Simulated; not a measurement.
ZnNi: checking dH/dP = V

These are results of an electronic-structure code, DFT PBE, scalar-relativistic, plane waves, PAW, not measurements. (420 eV cutoff, 16×16×14 k-mesh, Gaussian smearing of 0.10 eV, no spin polarisation)

Reference structure (relaxed):

```yaml
crystal:
  lattice:
    - [2.71344, 0.00000, 0.00000]
    - [0.00000, 2.71344, 0.00000]
    - [0.00000, 0.00000, 3.27957]
  atoms:
    - { symbol: Zn, position: [0.50000, 0.50000, 0.50000] }
    - { symbol: Ni, position: [0.00000, 0.00000, 0.00000] }
```

Cell and atoms were relaxed at each target pressure within the start's symmetry (P4/mmm), at zero temperature; other phases can be more stable under pressure. H = E + PV with P the target; E is the free energy at the smearing used, whose derivative the pressure is, per atom and counted from zero pressure. Spin polarisation was left out, and a magnetic state may lie lower.

```
P (GPa) V (Å³/atom) E − E0 (meV) H − H0 (meV)
      0       12.073           0.0           0.0
      2       11.916           1.0         149.7
      5       11.697           5.8         370.8
     10       11.385          20.3         730.9
     20       10.871          67.7        1424.8
     40       10.120         205.4        2732.0
```

**Question.** Thermodynamics gives dH/dP = V along a relaxed path. Integrate V over P by the trapezoid rule and compare with the computed enthalpies.

**Answer.** With 1 eV/Å³ = 160.22 GPa, each step adds the mean volume times ΔP / 160.22:
```tsv
P (GPa)	∫V dP (meV)	H − H0 (meV)	difference (meV)
2	149.7	149.7	0.0
5	370.8	370.8	0.0
10	731.0	730.9	0.1
20	1425.5	1424.8	0.8
40	2735.7	2732.0	3.7
```

V(P) curves upward, so the trapezoid rule runs high; integrating a smooth curve through the same points puts that excess at about 3.8 meV at 40 GPa, against the 3.7 meV found.

**Question.** At 40 GPa, how much of the enthalpy change is stored energy and how much is the PV term?

**Answer.** E rises by 205 meV/atom and PV is 40 × 10.120 / 160.22 = 2527 meV/atom, so PV makes 92 % of ΔH. So between rival structures at high pressure a small difference in volume can outweigh the difference in energy: 1 % of this volume is worth 25.3 meV/atom at this pressure.

**Question.** What bulk modulus do the lowest pressures give, and how is the compression shared among the axes?

**Answer.** From the pressures that the runs reached, -1.99 GPa (12.244 Å³) and 2.00 GPa (11.916 Å³), B = −ΔP/Δln V = 3.99 / 0.0271 = 147 GPa, a mean over that range. The linear compressibilities −Δln(length)/ΔP are 2.15 along a, 2.15 along b, 2.49 along c (in TPa⁻¹). With fixed angles they add up to 1/B: 6.79 against 6.79. Softest: c, at 37 % of the volume change per axis.

Run times: 7 of the runs behind this (inputs of 2 atoms) took 26 to 56 s of wall time each (median 34 s), on 1 to 2 threads of Arm Neoverse N1 (where recorded). Of these: PBE cell relaxation, 56 s on 2 threads. Launch command of the longest: `dft run input.yaml --threads 2 --pin off --max-ram 5120MiB --backend cpu --events-out ev --progress --plain --runs-dir out`. Some hosts were shared, so the times are rough. The program was a development build.
